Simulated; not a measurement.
## How the vibrations of Ge change with volume

Computed with DFT PBEsol, scalar-relativistic, plane waves, PAW. Settings: 420 eV plane-wave cutoff, Γ-centred 14×14×14 mesh, Fermi-Dirac smearing of 0.15 eV. No spin polarisation. Phonons by linear response, acoustic sum rule imposed.

Equilibrium structure at this level:
```cif
data_structure
_symmetry_space_group_name_H-M 'Fd-3m:1'
_symmetry_Int_Tables_number 227
_cell_length_a 5.6775
_cell_length_b 5.6775
_cell_length_c 5.6775
_cell_angle_alpha 90.000
_cell_angle_beta 90.000
_cell_angle_gamma 90.000
_cell_volume 183.01
loop_
_atom_site_label
_atom_site_type_symbol
_atom_site_symmetry_multiplicity
_atom_site_Wyckoff_symbol
_atom_site_fract_x
_atom_site_fract_y
_atom_site_fract_z
_atom_site_occupancy
Ge1 Ge 8 a 0.50000 0.00000 0.50000 1
```

Without a gap, frequencies depend on the k mesh and the smearing, soft modes most.

Cells at 0.98 and 1.02 times the equilibrium volume were relaxed in shape and atoms as far as symmetry leaves them free; γ = −d ln ν / d ln V, modes matched by rank.

Problem. Give the optical frequencies at Γ (cm⁻¹) at the three volumes and the mode Grüneisen parameters.

Solution.
| 0.98 V | V | 1.02 V | γ | degeneracy |
| --- | --- | --- | --- | --- |
| 289 | 282 | 275 | 1.21 | 3 |

Problem. What pressures hold the two strained cells, and what bulk modulus follows?

Solution. 1.41 GPa at 0.98 V and -1.26 GPa at 1.02 V, so B = −dP/d ln V ≈ 67 GPa.

The bands only touch here, so at this level the crystal is a zero-gap semiconductor or semimetal, not an ordinary metal; spin–orbit coupling, left out, can open or move such a gap.

Wall times, where recorded: PBEsol single point (2 runs, 2 atoms), 2.3 to 2.5 s each; PBEsol cell relaxation (2 atoms), 11 s; PBEsol phonon run (3 runs), 21 s each. They ran on one thread of Intel Xeon 6975P-C (Granite Rapids). Launch command: `dft run input.yaml --threads 1 --pin off --max-ram 3072MiB --backend cpu --events-out ev --progress --plain --runs-dir out`. The times give a sense of scale, and aren't a controlled comparison. The hosts were shared, and the program was a development build.
